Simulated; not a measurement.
MnPd (P4/mmm), DFT, PBE, all-electron LAPW, scalar-relativistic.

Command: `dft run input.yaml --threads 2 --pin off --max-ram 4096MiB --backend cpu --events-out ev --progress --plain --runs-dir out`

```yaml
crystal:
  lattice:
    - [2.877, 0.0, 0.0]
    - [0.0, 2.877, 0.0]
    - [0.0, 0.0, 3.585]
  atoms:
    - { symbol: Mn, position: [0.0, 0.0, 0.0], spin: 3.9 }
    - { symbol: Pd, position: [0.5, 0.5, 0.5], spin: 0.4 }
magnetization:
  spin_polarized: true
kpoints:
  mp_grid: { grid: [9, 9, 7] }
scf:
  occupations: { method: fermi_dirac, width: 0.05 }
  lower_state_search: "off"
hamiltonian:
  xc: pbe
  pseudopotentials: { kind: all_electron, lapw: { basis_error: 0.001 } }
output:
  forces: true
  stress: true
  eigenvalues: true
  eigenstates:
    nscf_kmesh: { grid: [9, 9, 7] }
    top_band: c25
    magnetocrystalline_anisotropy: {}
```

Output:

```
Error: hamiltonian.pseudopotentials.kind: all_electron, on LAPW, beside a feature not built for it (output.eigenstates.paw_projections: true / output.eigenstates.exchange_field: true / output.eigenstates.exchange_couplings / output.eigenstates.magnetocrystalline_anisotropy; output.eigenstates.magnetocrystalline_anisotropy) — this kind: all_electron run is on LAPW (the input types lapw, or this build lists no dataset of some species for it), which doesn't serve the settings named, or a reason given rules them out; change or remove each, or, where each species has a listed dataset, leave lapw and dirac_shells out and run without spin–orbit coupling, or set another kind (and leave the keys of all_electron out)
```

**Question.** What is wrong with this input?

**Answer.** The one-run force-theorem output is served on PAW, not on LAPW.

Cost: the run behind this (2 atoms in its input) lasted 0.16 s of wall time on 2 threads of Intel Xeon Platinum 8581C (Emerald Rapids), with a peak memory of 0.077 GiB. The host was shared with other jobs. The program was a development build.
